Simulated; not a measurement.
Band structure of ZrH2

```xyz
3
Lattice="-1.7637 1.7637 2.2074 1.7637 -1.7637 2.2074 1.7637 1.7637 -2.2074" Properties=species:S:1:pos:R:3 pbc="T T T"
Zr    0.0000    0.0000    0.0000
H     0.0000    1.7637    1.1037
H     1.7637    0.0000    1.1037
```

Atom numbers follow the list: Zr1, H2, H3.

Conventional cell: a = 3.527 Å, b = 3.527 Å, c = 4.415 Å, α = 90.00°, β = 90.00°, γ = 90.00°. Zr (atom 1) has 8 H at 2.08 Å as nearest neighbours. Around H (atom 2) lie 4 Zr at 2.08 Å and 2 H at 2.21 Å.

The cell is the one relaxed in the Materials Project (mp-24286), not relaxed further here; entries there can be hypothetical.

Method: DFT, r2SCAN, all-electron LAPW, scalar-relativistic.

Numerical set-up: a Γ-centred 16×16×16 k mesh, Fermi–Dirac smearing of 0.08 eV, basis error target 1 meV/atom, no spin polarisation.

Points in fractions of the reciprocal vectors of this cell: Γ (0, 0, 0), X (0, 0, 0.5), P (0.25, 0.25, 0.25), N (0, 0.5, 0), M (0.5, 0.5, -0.5), S (0.41, 0.59, -0.41), S0 (-0.41, 0.41, 0.41). The path joins them by straight lines in the order Γ–X–P–N–Γ–M–S–S0–Γ; legs that retrace an earlier one aren't tabulated. Energies are in eV from the Fermi level.

Q: List the levels at Γ between -5 and 1 eV.

A: -1.66, -0.50 (×2), 0.43.

Q: List the levels at X between -5 and 1 eV.

A: -3.67.

Q: List the levels at S between -5 and 1 eV.

A: -4.61, -3.07.

Q: What is the band gap?

A: none: bands cross the Fermi level, a metal.

Timing: the run behind this (3 atoms in its input) took 60 s on one thread of Arm Neoverse V2, with a peak memory of 0.75 GiB. Launch command: `dft run input.yaml --threads 1 --pin off --max-ram 4096MiB --backend cpu --events-out ev --progress --plain --runs-dir out`. The host was shared with other jobs. The program was a development build.
